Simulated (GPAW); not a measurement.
ScAs:

```
As Sc
1.0
     0.00000    2.73200    2.73200
     2.73200    0.00000    2.73200
     2.73200    2.73200    0.00000
As Sc
1 1
Direct
  0.50000 0.50000 0.50000
  0.00000 0.00000 0.00000
```

| Property | Result |
| --- | --- |
| Program | GPAW 26.7.0 |
| Task | relaxation of cell and atoms |
| Functional | PBE |
| Dispersion | D4 |
| Potentials or basis | GPAW PAW data sets (gpaw-data 1.2.1) |
| Cutoff | 600 eV |
| Basis | pw |
| k mesh | 8 × 8 × 8 |
| Occupations | fermi-dirac, width 0.05 eV |
| Spin | no spin polarisation |

At the start: pressure -2.0 GPa; volume 20.39 Å³/atom.

Problem. How do energy, volume and symmetry change on relaxing?

Solution. Over 3 steps the energy falls by 2.9 meV/atom and the volume is 19.92 Å³/atom (-2.3 %); space group Fm-3m (No. 225, to 0.05 Å).

Step by step:
| step | energy change (eV) | largest force (eV/Å) | pressure (GPa) | volume (Å³) |
| --- | --- | --- | --- | --- |
| 1 | 0.0000 | 0.0000 | -2.03 | 40.78 |
| 2 | -0.0025 | 0.0000 | -1.55 | 40.56 |
| 3 | -0.0058 | 0.0000 | 0.04 | 39.84 |

Final structure:
```yaml
crystal:
  lattice:
    - [0.00000, 2.71087, 2.71087]
    - [2.71087, 0.00000, 2.71087]
    - [2.71087, 2.71087, 0.00000]
  atoms:
    - { symbol: As, position: [0.50000, 0.50000, 0.50000] }
    - { symbol: Sc, position: [0.00000, 0.00000, 0.00000] }
```

Caveat: the real-space grid changes only in steps as the cell moves; pairwise dispersion overbinds metals, which lowers pressure and volume.

Cost: the PBE+D4 cell relaxation behind this (2 atoms in its input) took 70 s of wall time on one thread of Arm Neoverse V2. The host was shared, so the time is rough.
